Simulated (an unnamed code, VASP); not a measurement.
# InAs: VASP beside the unnamed code, part 2 of 5

One calculation is typed for both programs; each brings its own data sets. How far apart do they land? Of the first pair: The structure shown is the end of the unnamed-code relaxation below.

VASP 6.6.1 and the unnamed code.

So far: Starting point; the unnamed code: relaxation, PBEsol.

## (3) VASP: single point, PBEsol, cell relaxed in part, pair 1

Level of this step: PBEsol; plane waves and PAW (As, In_d) (VASP).

The same cell, functional, mesh and smearing now go to VASP, with its own data sets.

Lines of VASP's logs that name or quote its potential files are left out.

The input, INCAR:

```
SYSTEM = InAs
PREC = Accurate
ENCUT = 500
EDIFF = 1E-06
NELM = 120
ISMEAR = 0
SIGMA = 0.015
LREAL = .FALSE.
ALGO = Normal
GGA = PS
NBANDS = 15
LORBIT = 11
LWAVE = .FALSE.
LCHARG = .FALSE.
ISIF = 2
ISYM = 2
LASPH = .TRUE.
GGA_COMPAT = .FALSE.
EFERMI = MIDGAP
KPAR = 2
```

The input, POSCAR:

```
InAs
1.0
    0.0000000000      3.0223540828      3.1045390534
    3.0223540828      0.0000000000      3.1045390534
    3.0223540828      3.0223540828      0.0000000000
As In
1 1
Direct
    0.7499812214      0.7499812214      0.7499963284
    0.0000187786      0.0000187786      0.9999587712
```

The input, KPOINTS:

```
Points of the shifted mesh
1728
Reciprocal
 0.0416666667  0.0416666667  0.0416666667 1
 0.0416666667  0.0416666667  0.1250000000 1
 0.0416666667  0.0416666667  0.2083333333 1
 0.0416666667  0.0416666667  0.2916666667 1
 0.0416666667  0.0416666667  0.3750000000 1
 0.0416666667  0.0416666667  0.4583333333 1
 0.0416666667  0.0416666667  0.5416666667 1
 0.0416666667  0.0416666667  0.6250000000 1
 0.0416666667  0.0416666667  0.7083333333 1
 0.0416666667  0.0416666667  0.7916666667 1
 0.0416666667  0.0416666667  0.8750000000 1
 0.0416666667  0.0416666667  0.9583333333 1
 0.0416666667  0.1250000000  0.0416666667 1
 0.0416666667  0.1250000000  0.1250000000 1
 0.0416666667  0.1250000000  0.2083333333 1
 0.0416666667  0.1250000000  0.2916666667 1
 0.0416666667  0.1250000000  0.3750000000 1
 0.0416666667  0.1250000000  0.4583333333 1
 0.0416666667  0.1250000000  0.5416666667 1
 0.0416666667  0.1250000000  0.6250000000 1
 0.0416666667  0.1250000000  0.7083333333 1
 0.0416666667  0.1250000000  0.7916666667 1
 0.0416666667  0.1250000000  0.8750000000 1
 0.0416666667  0.1250000000  0.9583333333 1
 0.0416666667  0.2083333333  0.0416666667 1
 0.0416666667  0.2083333333  0.1250000000 1
 0.0416666667  0.2083333333  0.2083333333 1
 0.0416666667  0.2083333333  0.2916666667 1
 0.0416666667  0.2083333333  0.3750000000 1
 0.0416666667  0.2083333333  0.4583333333 1
 0.0416666667  0.2083333333  0.5416666667 1
 0.0416666667  0.2083333333  0.6250000000 1
 0.0416666667  0.2083333333  0.7083333333 1
 0.0416666667  0.2083333333  0.7916666667 1
 0.0416666667  0.2083333333  0.8750000000 1
 0.0416666667  0.2083333333  0.9583333333 1
 0.0416666667  0.2916666667  0.0416666667 1
 0.0416666667  0.2916666667  0.1250000000 1
 0.0416666667  0.2916666667  0.2083333333 1
 0.0416666667  0.2916666667  0.2916666667 1
 0.0416666667  0.2916666667  0.3750000000 1
 0.0416666667  0.2916666667  0.4583333333 1
 0.0416666667  0.2916666667  0.5416666667 1
 0.0416666667  0.2916666667  0.6250000000 1
 0.0416666667  0.2916666667  0.7083333333 1
 0.0416666667  0.2916666667  0.7916666667 1
 0.0416666667  0.2916666667  0.8750000000 1
 0.0416666667  0.2916666667  0.9583333333 1
 0.0416666667  0.3750000000  0.0416666667 1
 0.0416666667  0.3750000000  0.1250000000 1
 0.0416666667  0.3750000000  0.2083333333 1
 0.0416666667  0.3750000000  0.2916666667 1
 0.0416666667  0.3750000000  0.3750000000 1
 0.0416666667  0.3750000000  0.4583333333 1
 0.0416666667  0.3750000000  0.5416666667 1
 0.0416666667  0.3750000000  0.6250000000 1
 0.0416666667  0.3750000000  0.7083333333 1
 0.0416666667  0.3750000000  0.7916666667 1
 0.0416666667  0.3750000000  0.8750000000 1
 0.0416666667  0.3750000000  0.9583333333 1
 0.0416666667  0.4583333333  0.0416666667 1
 0.0416666667  0.4583333333  0.1250000000 1
 0.0416666667  0.4583333333  0.2083333333 1
 0.0416666667  0.4583333333  0.2916666667 1
 0.0416666667  0.4583333333  0.3750000000 1
 0.0416666667  0.4583333333  0.4583333333 1
 0.0416666667  0.4583333333  0.5416666667 1
 0.0416666667  0.4583333333  0.6250000000 1
 0.0416666667  0.4583333333  0.7083333333 1
 0.0416666667  0.4583333333  0.7916666667 1
 0.0416666667  0.4583333333  0.8750000000 1
 0.0416666667  0.4583333333  0.9583333333 1
 0.0416666667  0.5416666667  0.0416666667 1
 0.0416666667  0.5416666667  0.1250000000 1
 0.0416666667  0.5416666667  0.2083333333 1
 0.0416666667  0.5416666667  0.2916666667 1
 0.0416666667  0.5416666667  0.3750000000 1
 0.0416666667  0.5416666667  0.4583333333 1
 0.0416666667  0.5416666667  0.5416666667 1
 0.0416666667  0.5416666667  0.6250000000 1
 0.0416666667  0.5416666667  0.7083333333 1
 0.0416666667  0.5416666667  0.7916666667 1
 0.0416666667  0.5416666667  0.8750000000 1
 0.0416666667  0.5416666667  0.9583333333 1
 0.0416666667  0.6250000000  0.0416666667 1
 0.0416666667  0.6250000000  0.1250000000 1
 0.0416666667  0.6250000000  0.2083333333 1
 0.0416666667  0.6250000000  0.2916666667 1
 0.0416666667  0.6250000000  0.3750000000 1
 0.0416666667  0.6250000000  0.4583333333 1
 0.0416666667  0.6250000000  0.5416666667 1
 0.0416666667  0.6250000000  0.6250000000 1
 0.0416666667  0.6250000000  0.7083333333 1
 0.0416666667  0.6250000000  0.7916666667 1
 0.0416666667  0.6250000000  0.8750000000 1
 0.0416666667  0.6250000000  0.9583333333 1
 0.0416666667  0.7083333333  0.0416666667 1
 0.0416666667  0.7083333333  0.1250000000 1
 0.0416666667  0.7083333333  0.2083333333 1
 0.0416666667  0.7083333333  0.2916666667 1
 0.0416666667  0.7083333333  0.3750000000 1
 0.0416666667  0.7083333333  0.4583333333 1
 0.0416666667  0.7083333333  0.5416666667 1
 0.0416666667  0.7083333333  0.6250000000 1
 0.0416666667  0.7083333333  0.7083333333 1
 0.0416666667  0.7083333333  0.7916666667 1
 0.0416666667  0.7083333333  0.8750000000 1
 0.0416666667  0.7083333333  0.9583333333 1
 0.0416666667  0.7916666667  0.0416666667 1
 0.0416666667  0.7916666667  0.1250000000 1
 0.0416666667  0.7916666667  0.2083333333 1
 0.0416666667  0.7916666667  0.2916666667 1
[... 1390 lines left out ...]
 0.8750000000  0.4583333333  0.1250000000 1
 0.8750000000  0.4583333333  0.2083333333 1
 0.8750000000  0.4583333333  0.2916666667 1
 0.8750000000  0.4583333333  0.3750000000 1
 0.8750000000  0.4583333333  0.4583333333 1
 0.8750000000  0.4583333333  0.5416666667 1
 0.8750000000  0.4583333333  0.6250000000 1
 0.8750000000  0.4583333333  0.7083333333 1
 0.8750000000  0.4583333333  0.7916666667 1
 0.8750000000  0.4583333333  0.8750000000 1
 0.8750000000  0.4583333333  0.9583333333 1
 0.8750000000  0.5416666667  0.0416666667 1
 0.8750000000  0.5416666667  0.1250000000 1
 0.8750000000  0.5416666667  0.2083333333 1
 0.8750000000  0.5416666667  0.2916666667 1
 0.8750000000  0.5416666667  0.3750000000 1
 0.8750000000  0.5416666667  0.4583333333 1
 0.8750000000  0.5416666667  0.5416666667 1
 0.8750000000  0.5416666667  0.6250000000 1
 0.8750000000  0.5416666667  0.7083333333 1
 0.8750000000  0.5416666667  0.7916666667 1
 0.8750000000  0.5416666667  0.8750000000 1
 0.8750000000  0.5416666667  0.9583333333 1
 0.8750000000  0.6250000000  0.0416666667 1
 0.8750000000  0.6250000000  0.1250000000 1
 0.8750000000  0.6250000000  0.2083333333 1
 0.8750000000  0.6250000000  0.2916666667 1
 0.8750000000  0.6250000000  0.3750000000 1
 0.8750000000  0.6250000000  0.4583333333 1
 0.8750000000  0.6250000000  0.5416666667 1
 0.8750000000  0.6250000000  0.6250000000 1
 0.8750000000  0.6250000000  0.7083333333 1
 0.8750000000  0.6250000000  0.7916666667 1
 0.8750000000  0.6250000000  0.8750000000 1
 0.8750000000  0.6250000000  0.9583333333 1
 0.8750000000  0.7083333333  0.0416666667 1
 0.8750000000  0.7083333333  0.1250000000 1
 0.8750000000  0.7083333333  0.2083333333 1
 0.8750000000  0.7083333333  0.2916666667 1
 0.8750000000  0.7083333333  0.3750000000 1
 0.8750000000  0.7083333333  0.4583333333 1
 0.8750000000  0.7083333333  0.5416666667 1
 0.8750000000  0.7083333333  0.6250000000 1
 0.8750000000  0.7083333333  0.7083333333 1
 0.8750000000  0.7083333333  0.7916666667 1
 0.8750000000  0.7083333333  0.8750000000 1
 0.8750000000  0.7083333333  0.9583333333 1
 0.8750000000  0.7916666667  0.0416666667 1
 0.8750000000  0.7916666667  0.1250000000 1
 0.8750000000  0.7916666667  0.2083333333 1
 0.8750000000  0.7916666667  0.2916666667 1
 0.8750000000  0.7916666667  0.3750000000 1
 0.8750000000  0.7916666667  0.4583333333 1
 0.8750000000  0.7916666667  0.5416666667 1
 0.8750000000  0.7916666667  0.6250000000 1
 0.8750000000  0.7916666667  0.7083333333 1
 0.8750000000  0.7916666667  0.7916666667 1
 0.8750000000  0.7916666667  0.8750000000 1
 0.8750000000  0.7916666667  0.9583333333 1
 0.8750000000  0.8750000000  0.0416666667 1
 0.8750000000  0.8750000000  0.1250000000 1
 0.8750000000  0.8750000000  0.2083333333 1
 0.8750000000  0.8750000000  0.2916666667 1
 0.8750000000  0.8750000000  0.3750000000 1
 0.8750000000  0.8750000000  0.4583333333 1
 0.8750000000  0.8750000000  0.5416666667 1
 0.8750000000  0.8750000000  0.6250000000 1
 0.8750000000  0.8750000000  0.7083333333 1
 0.8750000000  0.8750000000  0.7916666667 1
 0.8750000000  0.8750000000  0.8750000000 1
 0.8750000000  0.8750000000  0.9583333333 1
 0.8750000000  0.9583333333  0.0416666667 1
 0.8750000000  0.9583333333  0.1250000000 1
 0.8750000000  0.9583333333  0.2083333333 1
 0.8750000000  0.9583333333  0.2916666667 1
 0.8750000000  0.9583333333  0.3750000000 1
 0.8750000000  0.9583333333  0.4583333333 1
 0.8750000000  0.9583333333  0.5416666667 1
 0.8750000000  0.9583333333  0.6250000000 1
 0.8750000000  0.9583333333  0.7083333333 1
 0.8750000000  0.9583333333  0.7916666667 1
 0.8750000000  0.9583333333  0.8750000000 1
 0.8750000000  0.9583333333  0.9583333333 1
 0.9583333333  0.0416666667  0.0416666667 1
 0.9583333333  0.0416666667  0.1250000000 1
 0.9583333333  0.0416666667  0.2083333333 1
 0.9583333333  0.0416666667  0.2916666667 1
 0.9583333333  0.0416666667  0.3750000000 1
 0.9583333333  0.0416666667  0.4583333333 1
 0.9583333333  0.0416666667  0.5416666667 1
 0.9583333333  0.0416666667  0.6250000000 1
 0.9583333333  0.0416666667  0.7083333333 1
 0.9583333333  0.0416666667  0.7916666667 1
 0.9583333333  0.0416666667  0.8750000000 1
 0.9583333333  0.0416666667  0.9583333333 1
 0.9583333333  0.1250000000  0.0416666667 1
 0.9583333333  0.1250000000  0.1250000000 1
 0.9583333333  0.1250000000  0.2083333333 1
 0.9583333333  0.1250000000  0.2916666667 1
 0.9583333333  0.1250000000  0.3750000000 1
 0.9583333333  0.1250000000  0.4583333333 1
 0.9583333333  0.1250000000  0.5416666667 1
 0.9583333333  0.1250000000  0.6250000000 1
 0.9583333333  0.1250000000  0.7083333333 1
 0.9583333333  0.1250000000  0.7916666667 1
 0.9583333333  0.1250000000  0.8750000000 1
 0.9583333333  0.1250000000  0.9583333333 1
 0.9583333333  0.2083333333  0.0416666667 1
 0.9583333333  0.2083333333  0.1250000000 1
 0.9583333333  0.2083333333  0.2083333333 1
 0.9583333333  0.2083333333  0.2916666667 1
 0.9583333333  0.2083333333  0.3750000000 1
 0.9583333333  0.2083333333  0.4583333333 1
 0.9583333333  0.2083333333  0.5416666667 1
 0.9583333333  0.2083333333  0.6250000000 1
 0.9583333333  0.2083333333  0.7083333333 1
 0.9583333333  0.2083333333  0.7916666667 1
 0.9583333333  0.2083333333  0.8750000000 1
 0.9583333333  0.2083333333  0.9583333333 1
 0.9583333333  0.2916666667  0.0416666667 1
 0.9583333333  0.2916666667  0.1250000000 1
 0.9583333333  0.2916666667  0.2083333333 1
 0.9583333333  0.2916666667  0.2916666667 1
 0.9583333333  0.2916666667  0.3750000000 1
 0.9583333333  0.2916666667  0.4583333333 1
 0.9583333333  0.2916666667  0.5416666667 1
 0.9583333333  0.2916666667  0.6250000000 1
 0.9583333333  0.2916666667  0.7083333333 1
 0.9583333333  0.2916666667  0.7916666667 1
 0.9583333333  0.2916666667  0.8750000000 1
 0.9583333333  0.2916666667  0.9583333333 1
 0.9583333333  0.3750000000  0.0416666667 1
 0.9583333333  0.3750000000  0.1250000000 1
 0.9583333333  0.3750000000  0.2083333333 1
 0.9583333333  0.3750000000  0.2916666667 1
 0.9583333333  0.3750000000  0.3750000000 1
 0.9583333333  0.3750000000  0.4583333333 1
 0.9583333333  0.3750000000  0.5416666667 1
 0.9583333333  0.3750000000  0.6250000000 1
 0.9583333333  0.3750000000  0.7083333333 1
 0.9583333333  0.3750000000  0.7916666667 1
 0.9583333333  0.3750000000  0.8750000000 1
 0.9583333333  0.3750000000  0.9583333333 1
 0.9583333333  0.4583333333  0.0416666667 1
 0.9583333333  0.4583333333  0.1250000000 1
 0.9583333333  0.4583333333  0.2083333333 1
 0.9583333333  0.4583333333  0.2916666667 1
 0.9583333333  0.4583333333  0.3750000000 1
 0.9583333333  0.4583333333  0.4583333333 1
 0.9583333333  0.4583333333  0.5416666667 1
 0.9583333333  0.4583333333  0.6250000000 1
 0.9583333333  0.4583333333  0.7083333333 1
 0.9583333333  0.4583333333  0.7916666667 1
 0.9583333333  0.4583333333  0.8750000000 1
 0.9583333333  0.4583333333  0.9583333333 1
 0.9583333333  0.5416666667  0.0416666667 1
 0.9583333333  0.5416666667  0.1250000000 1
 0.9583333333  0.5416666667  0.2083333333 1
 0.9583333333  0.5416666667  0.2916666667 1
 0.9583333333  0.5416666667  0.3750000000 1
 0.9583333333  0.5416666667  0.4583333333 1
 0.9583333333  0.5416666667  0.5416666667 1
 0.9583333333  0.5416666667  0.6250000000 1
 0.9583333333  0.5416666667  0.7083333333 1
 0.9583333333  0.5416666667  0.7916666667 1
 0.9583333333  0.5416666667  0.8750000000 1
 0.9583333333  0.5416666667  0.9583333333 1
 0.9583333333  0.6250000000  0.0416666667 1
 0.9583333333  0.6250000000  0.1250000000 1
 0.9583333333  0.6250000000  0.2083333333 1
 0.9583333333  0.6250000000  0.2916666667 1
 0.9583333333  0.6250000000  0.3750000000 1
 0.9583333333  0.6250000000  0.4583333333 1
 0.9583333333  0.6250000000  0.5416666667 1
 0.9583333333  0.6250000000  0.6250000000 1
 0.9583333333  0.6250000000  0.7083333333 1
 0.9583333333  0.6250000000  0.7916666667 1
 0.9583333333  0.6250000000  0.8750000000 1
 0.9583333333  0.6250000000  0.9583333333 1
 0.9583333333  0.7083333333  0.0416666667 1
 0.9583333333  0.7083333333  0.1250000000 1
 0.9583333333  0.7083333333  0.2083333333 1
 0.9583333333  0.7083333333  0.2916666667 1
 0.9583333333  0.7083333333  0.3750000000 1
 0.9583333333  0.7083333333  0.4583333333 1
 0.9583333333  0.7083333333  0.5416666667 1
 0.9583333333  0.7083333333  0.6250000000 1
 0.9583333333  0.7083333333  0.7083333333 1
 0.9583333333  0.7083333333  0.7916666667 1
 0.9583333333  0.7083333333  0.8750000000 1
 0.9583333333  0.7083333333  0.9583333333 1
 0.9583333333  0.7916666667  0.0416666667 1
 0.9583333333  0.7916666667  0.1250000000 1
 0.9583333333  0.7916666667  0.2083333333 1
 0.9583333333  0.7916666667  0.2916666667 1
 0.9583333333  0.7916666667  0.3750000000 1
 0.9583333333  0.7916666667  0.4583333333 1
 0.9583333333  0.7916666667  0.5416666667 1
 0.9583333333  0.7916666667  0.6250000000 1
 0.9583333333  0.7916666667  0.7083333333 1
 0.9583333333  0.7916666667  0.7916666667 1
 0.9583333333  0.7916666667  0.8750000000 1
 0.9583333333  0.7916666667  0.9583333333 1
 0.9583333333  0.8750000000  0.0416666667 1
 0.9583333333  0.8750000000  0.1250000000 1
 0.9583333333  0.8750000000  0.2083333333 1
 0.9583333333  0.8750000000  0.2916666667 1
 0.9583333333  0.8750000000  0.3750000000 1
 0.9583333333  0.8750000000  0.4583333333 1
 0.9583333333  0.8750000000  0.5416666667 1
 0.9583333333  0.8750000000  0.6250000000 1
 0.9583333333  0.8750000000  0.7083333333 1
 0.9583333333  0.8750000000  0.7916666667 1
 0.9583333333  0.8750000000  0.8750000000 1
 0.9583333333  0.8750000000  0.9583333333 1
 0.9583333333  0.9583333333  0.0416666667 1
 0.9583333333  0.9583333333  0.1250000000 1
 0.9583333333  0.9583333333  0.2083333333 1
 0.9583333333  0.9583333333  0.2916666667 1
 0.9583333333  0.9583333333  0.3750000000 1
 0.9583333333  0.9583333333  0.4583333333 1
 0.9583333333  0.9583333333  0.5416666667 1
 0.9583333333  0.9583333333  0.6250000000 1
 0.9583333333  0.9583333333  0.7083333333 1
 0.9583333333  0.9583333333  0.7916666667 1
 0.9583333333  0.9583333333  0.8750000000 1
 0.9583333333  0.9583333333  0.9583333333 1
```

Potentials, in the order of the species: As and In_d (PBE family, release 64).

Launch:

```console
$ mpirun -np 2 vasp_std
```

The program printed:

```text
[banner, memory and clock lines left out]
running    2 mpi-ranks, on    1 nodes
 distrk:  each k-point on    1 cores,    2 groups
 distr:  one band on    1 cores,    1 groups

 POSCAR found type information on POSCAR AsIn
 POSCAR found :  2 types and       2 ions
|                                                                             |
|               ----> ADVICE to this user running VASP <----                  |
|                                                                             |
|     You enforced a specific xc type in the INCAR file but a different       |
|     [... a line on the potential file left out ...]
|     I HOPE YOU KNOW WHAT YOU ARE DOING!                                     |
|                                                                             |

 LDA part: xc-table for (Slater+PW92), standard interpolation
 POSCAR, INCAR and KPOINTS ok, starting setup
 FFT: planning ... GRIDC
 FFT: planning ... GRID_SOFT
 FFT: planning ... GRID
 WAVECAR not read
 entering main loop
       N       E                     dE             d eps       ncg     rms          rms(c)
DAV:   1     0.111337938294E+03    0.11134E+03   -0.81660E+03 52052   0.125E+03
DAV:   2    -0.106698878845E+01   -0.11240E+03   -0.10814E+03 55802   0.298E+02
DAV:   3    -0.857709098893E+01   -0.75101E+01   -0.74653E+01 66778   0.785E+01
DAV:   4    -0.876820760856E+01   -0.19112E+00   -0.19106E+00 63458   0.140E+01
DAV:   5    -0.877663449288E+01   -0.84269E-02   -0.84267E-02 78299   0.250E+00    0.427E+00
DAV:   6    -0.851883537999E+01    0.25780E+00   -0.39918E-01 81969   0.117E+01    0.233E+00
DAV:   7    -0.848897833356E+01    0.29857E-01   -0.10638E-01 71931   0.331E+00    0.677E-01
DAV:   8    -0.848744892792E+01    0.15294E-02   -0.12221E-02 66814   0.133E+00    0.184E-01
DAV:   9    -0.848769375074E+01   -0.24482E-03   -0.86525E-04 64541   0.286E-01    0.105E-01
DAV:  10    -0.848776036999E+01   -0.66619E-04   -0.12112E-04 81474   0.156E-01    0.642E-02
DAV:  11    -0.848777958458E+01   -0.19215E-04   -0.54843E-05 60800   0.104E-01    0.484E-02
DAV:  12    -0.848777958980E+01   -0.52128E-08   -0.56332E-06 57358   0.257E-02
   1 F= -.84877796E+01 E0= -.84877796E+01  d E =-.127921E-48
```

(Continued in part 3 of 5.)

[Lines on the potential files, build, host, timing and source positions are cut from VASP's logs without a mark.]

[Logs are printed without paths, hosts, clocks, repeated set-up lines and the standing remarks that a program may print on its own settings, such as how far it seeks lower states.]

[Hosts, paths, dates, database ids (printed as entryN), source tags and the programs' standing remarks are cut or masked in the printed files.]

[VASP runs that did not converge can be left out without a line of their own.]
